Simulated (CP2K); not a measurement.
Runs of CP2K 2026.2 on Zr. Symmetry: Im-3m, No. 229, cubic system. The conventional cell has a = 3.620 Å, b = 3.620 Å, c = 3.620 Å, α = 90.00°, β = 90.00°, γ = 90.00°. Zr (site symmetry m-3m) has 8 Zr at 3.14 Å as nearest neighbours. This isn't the form of Zr at room conditions, which is hcp.

```tsv
level	potentials or basis	smearing	EPS_DEFAULT	NGRIDS	basis sets	potentials	points a segment of the path (NPOINTS)	gap on the mesh (eV)	pressure (GPa)
PBE	POTENTIAL_UZH Zr GTH-PBE-q12; TZVP-MOLOPT-PBE-GTH basis	fermi-dirac 0.05 eV	1.0E-10	5	Zr TZVP-MOLOPT-PBE-GTH-q12	Zr GTH-PBE-q12 of POTENTIAL_UZH	6	none	-3.1
r2SCAN	POTENTIAL_UZH Zr GTH-SCAN-q12; TZVP-MOLOPT-SCAN-GTH basis	fermi-dirac 0.0259 eV	1.0E-9	5	Zr TZVP-MOLOPT-SCAN-GTH-q12	Zr GTH-SCAN-q12 of POTENTIAL_UZH	8	none	-2.1
PBE	POTENTIAL_UZH Zr GTH-PBE-q12; TZVP-MOLOPT-PBE-GTH basis	fermi-dirac 0.05 eV	1.0E-9	4	Zr TZVP-MOLOPT-PBE-GTH-q12	Zr GTH-PBE-q12 of POTENTIAL_UZH	10	none	-3.1
LDA	GTH_POTENTIALS Zr GTH-PADE-q12; TZVP-MOLOPT-PBE-GTH basis	fermi-dirac 0.1 eV	1.0E-10	4	Zr TZVP-MOLOPT-PBE-GTH-q12	Zr GTH-PADE-q12 of GTH_POTENTIALS	8	none	(a)
PBEsol	POTENTIAL_UZH Zr GTH-PBE-q12; TZVP-MOLOPT-PBE-GTH basis	fermi-dirac 0.01 eV	1.0E-10	5	Zr TZVP-MOLOPT-PBE-GTH-q12	Zr GTH-PBE-q12 of POTENTIAL_UZH	8	none	-6.9
```

Alike in all rows: task band structure; no spin polarisation; cell as given; k mesh 10 × 10 × 10.

Q: Fill in the values left out.

A: (a) -9.8.

Caveats: the basis of atomic orbitals isn't converged, which shifts pressures, moduli and gaps; the potentials were made for another functional, which shifts forces and pressure (some runs).

A k mesh can miss the band edges, and the runs leave out spin-orbit coupling on Zr.

A gap of «none» marks a metal or a gap under the smearing width.

Wall time of the runs: PBE band structure (2 runs), 49 to 53 s each; PBEsol band structure, 54 s; LDA band structure, 56 s; r2SCAN band structure, 1.7 min. They ran on 2 threads of Arm Neoverse V2. Launch command: `OMP_NUM_THREADS=2 cp2k.psmp -i zr_bands.inp -o zr_bands.out`. This isn't a like-for-like benchmark. The hosts were shared, so the times are rough.
